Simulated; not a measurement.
# Hf: the effect of functional

The system is Hf.

```
CELL_PARAMETERS angstrom
0.00000 2.19000 2.19000
2.19000 0.00000 2.19000
2.19000 2.19000 0.00000
ATOMIC_POSITIONS crystal
Hf 0.00000 0.00000 0.00000
```

This isn't the form of Hf at room conditions, which is hcp.

The cell isn't the ideal one: volume scaled by 0.96.

Alike in all runs:

- Program: an electronic-structure code
- Task: single point
- Potentials or basis: all-electron LAPW, scalar-relativistic
- Cutoff: 219 eV (chosen from the basis error)
- Basis error allowed: 0.001 eV/atom
- k mesh: 10 × 10 × 10
- Occupations: fermi-dirac, width 0.05 eV
- Spin: no spin polarisation

```csv
functional,pressure (GPa)
LDA,-1.3
PBEsol,?
r2SCAN,7.3
```

Question: What does the run with functional PBEsol give?

Answer: Pressure 3.0 GPa.

Wall time of the runs: LDA single point, 6 s; PBEsol single point, 7.2 s; r2SCAN single point, 10 s. They ran on one thread of AMD EPYC 7R13 (Zen 3). Each time covers all that its run computed. The hosts were shared, and the program was a development build.
